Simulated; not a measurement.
# HfTeSe: the effect of strain

Crystal: HfTeSe.

```
CELL_PARAMETERS angstrom
3.88401 -0.01942 0.00000
-1.95882 3.37336 0.00000
0.00000 0.00000 6.76958
ATOMIC_POSITIONS crystal
Hf 0.00000 0.00000 0.98177
Te 0.66667 0.33333 0.25072
Se 0.33333 0.66667 0.76752
```

The cell comes from a database or a generator and needn't be the stable form of this composition.

The cell isn't the ideal one: strained by -1 %.

Alike in all runs:

```yaml
Program: an electronic-structure code
Task: single point
Functional: PBE
Potentials_or_basis: built-in PAW
Cutoff: "420 eV (not typed: the program's choice for these potentials)"
k_mesh: 8 × 8 × 4
Occupations: fermi-dirac, width 0.05 eV
Spin: no spin polarisation
```

**Question.** One run gave: largest force 0.31 eV/Å. Which strain did it use?
A. -0.01
B. 0.02
C. 0.01

**Answer.** B.

```tsv
strain	largest force (eV/Å)
-0.01	0.30
0.01	0.30
0.02	0.31
```

Cost: 3 timed runs behind this (PBE single point; inputs of 3 atoms) took 11 to 12 s of wall time each, on 2 threads of Intel Xeon Platinum 8488C (Sapphire Rapids). The hosts were shared with other jobs. The program was a development build.
